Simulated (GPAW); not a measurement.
GaN:

```
Ga N
1.0
     3.18000    0.00000    0.00000
    -1.59000    2.75396    0.00000
     0.00000    0.00000    5.16600
Ga N
2 2
Cartesian
  1.5900 0.9180 2.5830
  0.0000 1.8360 0.0000
  1.5900 0.9180 4.5203
  0.0000 1.8360 1.9373
```

| Property | Result |
| --- | --- |
| Program | GPAW 26.7.0 |
| Task | relaxation of cell and atoms |
| Functional | PBE |
| Dispersion | D4 |
| Potentials or basis | GPAW PAW data sets (gpaw-data 1.2.1) |
| Cutoff | 800 eV |
| Basis | pw |
| k mesh | 10 × 10 × 5 |
| Occupations | fermi-dirac, width 0.05 eV |
| Spin | no spin polarisation |

At the start: pressure 9.5 GPa; volume 11.31 Å³/atom.

Where does the relaxation end?

Over 19 steps the energy falls by 16.5 meV/atom and the volume is 11.80 Å³/atom (+4.3 %); space group P6_3mc (No. 186, to 0.05 Å).

The path:
| step | energy change (eV) | largest force (eV/Å) | pressure (GPa) | volume (Å³) |
| --- | --- | --- | --- | --- |
| 1 | 0.0000 | 0.1808 | 9.46 | 45.24 |
| 2 | -0.0147 | 0.1125 | 8.26 | 45.47 |
| 3 | -0.0362 | 0.0108 | 6.07 | 45.90 |
| 4 | -0.0552 | 0.0763 | 3.28 | 46.49 |
| 5 | -0.0648 | 0.1066 | 0.30 | 47.16 |
| 6 | -0.0637 | 0.0558 | -2.30 | 47.80 |
| 7 | -0.0638 | 0.0518 | -2.24 | 47.78 |
| 8 | -0.0642 | 0.0441 | -2.12 | 47.75 |
| 9 | -0.0647 | 0.0333 | -1.95 | 47.71 |
| 10 | -0.0652 | 0.0201 | -1.72 | 47.65 |
| 11 | -0.0657 | 0.0059 | -1.44 | 47.58 |
| 12 | -0.0660 | 0.0082 | -1.12 | 47.50 |
| 13 | -0.0661 | 0.0194 | -0.77 | 47.42 |
| 14 | -0.0662 | 0.0261 | -0.36 | 47.32 |
| 15 | -0.0659 | 0.0238 | 0.10 | 47.21 |
| 16 | -0.0659 | 0.0231 | 0.10 | 47.21 |
| 17 | -0.0659 | 0.0218 | 0.10 | 47.21 |
| 18 | -0.0659 | 0.0198 | 0.10 | 47.21 |
| 19 | -0.0659 | 0.0173 | 0.09 | 47.21 |

Final structure:
```
Ga N
1.0
     3.22426    0.00000    0.00000
    -1.61213    2.79229    0.00000
     0.00000    0.00000    5.24354
Ga N
2 2
Direct
  0.66667 0.33333 0.49912
  0.33333 0.66667 0.99912
  0.66667 0.33333 0.87586
  0.33333 0.66667 0.37585
```

Caveat: the data sets keep Ga 3d, Li 1s and Be 1s frozen, and some such compounds lay over 1.5 % in volume off other programs; the real-space grid changes only in steps as the cell moves.

The PBE+D4 cell relaxation behind this (4 atoms in its input) took 24 min of wall time on one thread of Arm Neoverse V2. The host was shared with other jobs, which can slow a run.
